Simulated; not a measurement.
Runs of the program on LaTe. It takes space group Fm-3m (No. 225, cubic). The conventional cell has a = 6.436 Å, b = 6.436 Å, c = 6.436 Å, α = 90.00°, β = 90.00°, γ = 90.00°. La (site symmetry m-3m) is surrounded by 6 Te at 3.22 Å. Around Te (site symmetry m-3m) lie 6 La at 3.22 Å.

| task | level | potentials or basis | spin | cell | k mesh | cutoff (eV) | smearing | driver | q mesh | points for each segment of the path | other keys | mesh quality | gap on the mesh (eV) | pressure (GPa) |
| --- | --- | --- | --- | --- | --- | --- | --- | --- | --- | --- | --- | --- | --- | --- |
| atomic charges | B3LYP+D4 | built-in PAW | SOC, no magnetisation | volume scaled by 0.88 | 4 × 4 × 4 | 420 | gaussian 0.02 eV | chain | - | - | - | coarse | none | 10.6 |
| electron localisation function | r2SCAN+rVV10 | built-in PAW accurate | off | as given | 7 × 7 × 7 | 640 | cold 0.1 eV | chain | - | - | scf.occupations.method = cold; scf.occupations.width = 0.1; … | not flagged | none | (a) |
| phonons | PBE | built-in PAW polarizable | off | volume scaled by 0.92 | 6 × 6 × 6 | 420 | fermi-dirac 0.15 eV | chain | 2 × 2 × 2 | 8 | - | not flagged | none | - |
| phonons | PBE | built-in PAW polarizable | off | volume scaled by 0.92 | 6 × 6 × 6 | 420 | fermi-dirac 0.15 eV | - | 2 × 2 × 2 | 8 | - | not flagged | none | - |

Q: Estimate the missing entries.

A: (a) 0.8.

Caveats: some runs use coarse meshes; the magnetic or orbital state may not be the lowest (some runs); pairwise dispersion overbinds metals, which lowers pressure and volume (some runs); some levels weren't fully converged (some runs); the potentials were made for another functional, which shifts forces and pressure (some runs); the thresholds are loose for stress (some runs); the PAW data sets were made with another functional, which shifts forces and pressure a little (some runs).

A k mesh can miss the band edges, and rows without SOC leave out spin-orbit coupling on La, Te.

A gap of «none» marks a metal or a gap under the smearing width.

Timing: 4 timed runs behind this took 9 s to 2.5 min of wall time each, on 2 threads of Arm Neoverse V1. The hosts were shared with other jobs. The program was a development build.
